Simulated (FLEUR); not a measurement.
# InAs (F-43m) in FLEUR: settings compared, part 2 of 2

FLEUR MaX-R8.1 (patched build s14).

## Step 3: Equation of state, PBE, 25.84 Å³/atom (volume scaled by 0.94)

The input, inp.xml:

```xml
<?xml version="1.0" encoding="UTF-8" standalone="no"?>
<fleurInput fleurInputVersion="0.39">
   <comment>
      InAs                                                                                                
   </comment>
   <calculationSetup>
      <cutoffs Kmax="3.86" Gmax="12.0" GmaxXC="12.0" numbands="0"/>
      <scfLoop itmax="60" minDistance="0.00001" maxIterBroyd="15" imix="Anderson" alpha="0.05" precondParam="0.0" spinf="2.0" sdNocoIR="T"/>
      <coreElectrons ctail="T" frcor="F" kcrel="0" coretail_lmax="0"/>
      <xcFunctional name="pbe" relativisticCorrections="F"/>
      <magnetism jspins="1"/>
      <soc l_soc="F" theta="0.0" phi="0.0" spav="F"/>
      <expertModes spex="0" secvar="F"/>
      <geometryOptimization l_f="F" forcealpha="1.0" forcemix="BFGS" epsdisp="0.0005" epsforce="0.0002"/>
      <ldaU l_linMix="F" mixParam="0.05" spinf="1.0"/>
   </calculationSetup>
   <cell>
      <bzIntegration valenceElectrons="42.0" mode="hist" fermiSmearingEnergy="0.00183747">
         <kPointListSelection listName="default-1"/>
         <!-- k-points included here -->
         <xi:include xmlns:xi="http://www.w3.org/2001/XInclude" href="kpts.xml"> </xi:include>
      </bzIntegration>
      <!-- symmetry operations included here -->
      <xi:include xmlns:xi="http://www.w3.org/2001/XInclude" href="sym.xml"> </xi:include>
      <bulkLattice scale="0.9795861087">
         <bravaisMatrix>
            <row-1>    0.0000000000000000     5.7031934440427996     5.7031934440427996</row-1>
            <row-2>    5.7031934440427996     0.0000000000000000     5.7031934440427996</row-2>
            <row-3>    5.7031934440427996     5.7031934440427996     0.0000000000000000</row-3>
         </bravaisMatrix>
      </bulkLattice>
   </cell>
   <atomSpecies>
      <species name="Indium (In)" element="In" atomicNumber="49">
         <mtSphere radius="2.28" gridPoints="777" logIncrement="0.017"/>
         <atomicCutoffs lmax="9" lnonsphr="7"/>
         <electronConfig flipSpins="F">
            <coreConfig>(1s1/2) (2s1/2) (2p1/2) (2p3/2) (3s1/2) (3p1/2) (3p3/2) (3d3/2) (3d5/2)</coreConfig>
            <valenceConfig>(4s1/2) (4p1/2) (4p3/2) (5s1/2) (4d3/2) (4d5/2) (5p1/2) (5p3/2)</valenceConfig>
            <stateOccupation state="(5p1/2)" spinUp="0.166667" spinDown="0.166667"/>
            <stateOccupation state="(5p3/2)" spinUp="0.333333" spinDown="0.333333"/>
         </electronConfig>
         <energyParameters s="5" p="5" d="4" f="4"/>
         <lo type="SCLO" l="0" n="4" eDeriv="0"/>
         <lo type="SCLO" l="1" n="4" eDeriv="0"/>
         <lo type="SCLO" l="1" n="4" eDeriv="1"/>
         <lo type="SCLO" l="2" n="4" eDeriv="2"/>
         <lo type="SCLO" l="3" n="4" eDeriv="2"/>
      </species>
      <species name="Arsenic (As)" element="As" atomicNumber="33">
         <mtSphere radius="2.15" gridPoints="735" logIncrement="0.017"/>
         <atomicCutoffs lmax="9" lnonsphr="7"/>
         <electronConfig flipSpins="F">
            <coreConfig>(1s1/2) (2s1/2) (2p1/2) (2p3/2) (3s1/2)</coreConfig>
            <valenceConfig>(3p1/2) (3p3/2) (4s1/2) (3d3/2) (3d5/2) (4p1/2) (4p3/2)</valenceConfig>
            <stateOccupation state="(4p1/2)" spinUp="0.500000" spinDown="0.500000"/>
            <stateOccupation state="(4p3/2)" spinUp="1.000000" spinDown="1.000000"/>
         </electronConfig>
         <energyParameters s="4" p="4" d="3" f="4"/>
         <lo type="SCLO" l="1" n="3" eDeriv="0"/>
         <lo type="SCLO" l="1" n="3" eDeriv="1"/>
         <lo type="HELO" l="2" n="4" eDeriv="0"/>
         <lo type="HELO" l="2" n="4" eDeriv="1"/>
         <lo type="SCLO" l="0" n="4" eDeriv="2"/>
         <lo type="SCLO" l="3" n="4" eDeriv="2"/>
      </species>
   </atomSpecies>
   <atomGroups>
      <atomGroup species="Indium (In)">
         <relPos label="                   1">.0000000000 .0000000000 .0000000000</relPos>
         <force calculate="T" relaxXYZ="TTT"/>
      </atomGroup>
      <atomGroup species="Arsenic (As)">
         <relPos label="                   2">-1.000/4.000 -1.000/4.000 -1.000/4.000</relPos>
         <force calculate="T" relaxXYZ="TTT"/>
      </atomGroup>
   </atomGroups>
   <output dos="F" band="F" slice="F">
      <checks vchk="F" cdinf="F"/>
      <bandDOS minEnergy="-.5*Htr" maxEnergy="0.5*Htr" sigma="0.015" storeEVData="T"/>
      <vacuumDOS vacdos="F" integ="F" star="F" nstars="0" locx1="0.0" locy1="0.0" locx2="0.0" locy2="0.0" nstm="0" tworkf="0.0"/>
      <unfoldingBand unfoldBand="F" supercellX="1" supercellY="1" supercellZ="1"/>
      <plotting iplot="0" polar="F">
         <plot TwoD="T" vec1="  1.0  0.0  0.0" vec2="  0.0  1.0  0.0" vec3="  0.0  0.0  1.0" zero="  0.0  0.0  0.0" file="plot"/>
      </plotting>
      <chargeDensitySlicing numkpt="0" minEigenval="0.0" maxEigenval="0.0" nnne="0" pallst="F"/>
      <specialOutput eonly="F"/>
      <moessbauerParams electricFieldGradient="T" isomerShift="T" coreHyperfine="T" valenceHyperfine="T"/>
      <magneticCircularDichroism mcd="F" energyLo="-10.0" energyUp="0.0"/>
   </output>
  <!-- We include the file relax.xml here to enable relaxations (see documentation) -->
  <xi:include xmlns:xi="http://www.w3.org/2001/XInclude" href="relax.xml"> <xi:fallback/> </xi:include>
</fleurInput>
```

Potentials or basis: all-electron, FLAPW.

Started as:

```
$ inpgen -f crystal.txt -profile fastHighL
$ # inp.xml edited to the form shown
$ fleur_MPI
```

Run time: 50 s. Hardware: 1 thread of Arm Neoverse V1, shared host; peak memory 0.07 GiB.

Results (log left out):

| Item | Value |
| --- | --- |
| Free energy | -221619.0782 eV |
| Band gap on the k mesh | 0.15 eV, direct |
| Valence electrons inside the program's atomic spheres | In 18.69; As 18.88 (radii In 2.28, As 2.15 bohr) |

Caveat: the plane-wave cutoff is short for the semicore states, which can make moduli rough; spin-orbit coupling is left out, which moves the levels of the heavy elements.

## Step 4: Equation of state, PBE, 26.39 Å³/atom (volume scaled by 0.96)

Changes to inp.xml since step 3:

```diff
@@ -24,3 +24,3 @@
       <xi:include xmlns:xi="http://www.w3.org/2001/XInclude" href="sym.xml"> </xi:include>
-      <bulkLattice scale="0.9795861087">
+      <bulkLattice scale="0.9864848297">
          <bravaisMatrix>
```

Started as:

```
$ inpgen -f crystal.txt -profile fastHighL
$ # inp.xml edited to the form shown
$ fleur_MPI
```

It took 50 s on 1 thread of Arm Neoverse V1, shared host; peak memory 0.07 GiB.

Results (log left out):

```yaml
Free_energy: -221619.1338 eV
Band_gap_on_the_k_mesh: none (metal or under the smearing width)
Valence_electrons_inside_the_program's_atomic_spheres: In 18.68; As 18.86 (radii In 2.28, As 2.15 bohr)
```

Caveat: the plane-wave cutoff is short for the semicore states, which can make moduli rough.

## Step 5: Equation of state, PBE, 26.94 Å³/atom (volume scaled by 0.98)

Changes to inp.xml since step 4:

```diff
@@ -24,3 +24,3 @@
       <xi:include xmlns:xi="http://www.w3.org/2001/XInclude" href="sym.xml"> </xi:include>
-      <bulkLattice scale="0.9864848297">
+      <bulkLattice scale="0.9932883884">
          <bravaisMatrix>
```

Started as:

```
$ inpgen -f crystal.txt -profile fastHighL
$ # inp.xml edited to the form shown
$ fleur_MPI
```

Wall time 51 s (1 thread of Arm Neoverse V1, shared host); peak memory 0.07 GiB.

Results (log left out):

- Free energy: -221619.1791 eV
- Band gap on the k mesh: none (metal or under the smearing width)
- Valence electrons inside the program's atomic spheres: In 18.66; As 18.85 (radii In 2.28, As 2.15 bohr)

Caveat: the plane-wave cutoff is short for the semicore states, which can make moduli rough.

## Step 6: Equation of state, PBE, 27.49 Å³/atom

Changes to inp.xml since step 5:

```diff
@@ -24,3 +24,3 @@
       <xi:include xmlns:xi="http://www.w3.org/2001/XInclude" href="sym.xml"> </xi:include>
-      <bulkLattice scale="0.9932883884">
+      <bulkLattice scale="1.0000000000">
          <bravaisMatrix>
```

Potentials or basis: all-electron, FLAPW.

Started as:

```
$ inpgen -f crystal.txt -profile fastHighL
$ # inp.xml edited to the form shown
$ fleur_MPI
```

Run time: 53 s. Hardware: 1 thread of Arm Neoverse V1, shared host; peak memory 0.07 GiB.

It converged, with:

```
Free energy                                           : -221619.2126 eV
Band gap on the k mesh                                : none (metal or under the smearing width)
Valence electrons inside the program's atomic spheres : In 18.65; As 18.83 (radii In 2.28, As 2.15 bohr)
```

Caveat: the plane-wave cutoff is short for the semicore states, which can make moduli rough.

## Step 7: Equation of state, PBE, 28.04 Å³/atom (volume scaled by 1.02)

Changes to inp.xml since step 6:

```diff
@@ -24,3 +24,3 @@
       <xi:include xmlns:xi="http://www.w3.org/2001/XInclude" href="sym.xml"> </xi:include>
-      <bulkLattice scale="1.0000000000">
+      <bulkLattice scale="1.0066227096">
          <bravaisMatrix>
```

Started as:

```
$ inpgen -f crystal.txt -profile fastHighL
$ # inp.xml edited to the form shown
$ fleur_MPI
```

It took 54 s on 1 thread of Arm Neoverse V1, shared host; peak memory 0.07 GiB.

The run converged. Its results:

```
Free energy                                           : -221619.2369 eV
Band gap on the k mesh                                : none (metal or under the smearing width)
Valence electrons inside the program's atomic spheres : In 18.64; As 18.82 (radii In 2.28, As 2.15 bohr)
```

Caveat: the plane-wave cutoff is short for the semicore states, which can make moduli rough.

## Step 8: Equation of state, PBE, 28.59 Å³/atom (volume scaled by 1.04)

Changes to inp.xml since step 7:

```diff
@@ -24,3 +24,3 @@
       <xi:include xmlns:xi="http://www.w3.org/2001/XInclude" href="sym.xml"> </xi:include>
-      <bulkLattice scale="1.0066227096">
+      <bulkLattice scale="1.0131594038">
          <bravaisMatrix>
```

Started as:

```
$ inpgen -f crystal.txt -profile fastHighL
$ # inp.xml edited to the form shown
$ fleur_MPI
```

It took 55 s on 1 thread of Arm Neoverse V1, shared host; peak memory 0.07 GiB.

It converged, with:

- Free energy: -221619.2535 eV
- Band gap on the k mesh: none (metal or under the smearing width)
- Valence electrons inside the program's atomic spheres: In 18.63; As 18.80 (radii In 2.28, As 2.15 bohr)

Caveat: the plane-wave cutoff is short for the semicore states, which can make moduli rough.

## Step 9: Equation of state, PBE, 29.14 Å³/atom (volume scaled by 1.06)

Changes to inp.xml since step 8:

```diff
@@ -24,3 +24,3 @@
       <xi:include xmlns:xi="http://www.w3.org/2001/XInclude" href="sym.xml"> </xi:include>
-      <bulkLattice scale="1.0131594038">
+      <bulkLattice scale="1.0196128224">
          <bravaisMatrix>
```

Potentials or basis: all-electron, FLAPW.

Started as:

```
$ inpgen -f crystal.txt -profile fastHighL
$ # inp.xml edited to the form shown
$ fleur_MPI
```

Wall time 59 s (1 thread of Arm Neoverse V1, shared host); peak memory 0.07 GiB.

It converged, with:

- Free energy: -221619.2616 eV
- Band gap on the k mesh: none (metal or under the smearing width)
- Valence electrons inside the program's atomic spheres: In 18.62; As 18.79 (radii In 2.28, As 2.15 bohr)

Caveat: the plane-wave cutoff is short for the semicore states, which can make moduli rough.

## Step 10: Equation of state, PBE

This step only gathers the single runs of the series.

Results:

| Quantity | Value |
| --- | --- |
| Equilibrium volume | 29.52 Å³/atom (rough: see the caveat) |
| Bulk modulus | 51 GPa (rough) |

Energy against volume, from the lowest point:
| volume (Å³/atom) | energy (meV/atom) |
| --- | --- |
| 25.840 | 91.70 |
| 26.389 | 63.91 |
| 26.939 | 41.21 |
| 27.489 | 24.47 |
| 28.039 | 12.32 |
| 28.588 | 4.01 |
| 29.138 | 0.00 |

Caveat: the minimum lies near or beyond the end of the volumes run; the plane-wave cutoff is short for the semicore states, which can make moduli rough.

## Step 11: How close it comes

Step 2. Against the measured gap of InAs, 0.418 eV (direct; 4.2 K; a printed reference work, data compilation), the calculated 0.00 eV is off by -0.42 eV. Spin-orbit coupling on As, In is left out. The value is that of LDA (Wigner correlation) on a finite k mesh, which can miss the band edges, without temperature or zero-point motion.
